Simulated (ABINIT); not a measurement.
The system is AlIr.

```xyz
2
Lattice="2.9946 0.0000 0.0000 0.0000 2.9946 0.0000 0.0000 0.0000 2.9946" Properties=species:S:1:pos:R:3 pbc="T T T"
Ir    1.4973    1.4973    1.4973
Al    0.0000    0.0000    0.0000
```

The cell comes from a database or a generator and needn't be the stable form of this composition.

Base run:

```yaml
Program: ABINIT 10.8.3 (patched build)
Functional: PBEsol
Potentials_or_basis: JTH PAW PBE v2.0
Cutoff: 435 eV
k_mesh: 9 × 9 × 9
Occupations: fermi-dirac, width 0.05 eV
Spin: spin-orbit coupling, no magnetisation
```

Its results: band gap on the k mesh none (metal or under the smearing width); pressure -0.1 GPa.

The run is repeated on the same cell with these changes: spin from spin-orbit coupling, no magnetisation to no spin polarisation. What comes out?

Band gap on the k mesh none (metal or under the smearing width); pressure -0.9 GPa.

Caveats: the PAW data sets were made with another functional, which shifts forces and pressure a little; spin-orbit coupling is left out, which moves the levels of the heavy elements (some runs).

Wall-clock times with 2 atoms in the input: PBEsol band structure, 25 s; PBEsol band structure with spin-orbit coupling, 82 s. They ran on one thread of AMD EPYC 7R43 (Zen 3). Launch command: `abinit run.abi > log 2>&1`. Each time covers all that its run computed. The hosts were shared with other jobs.
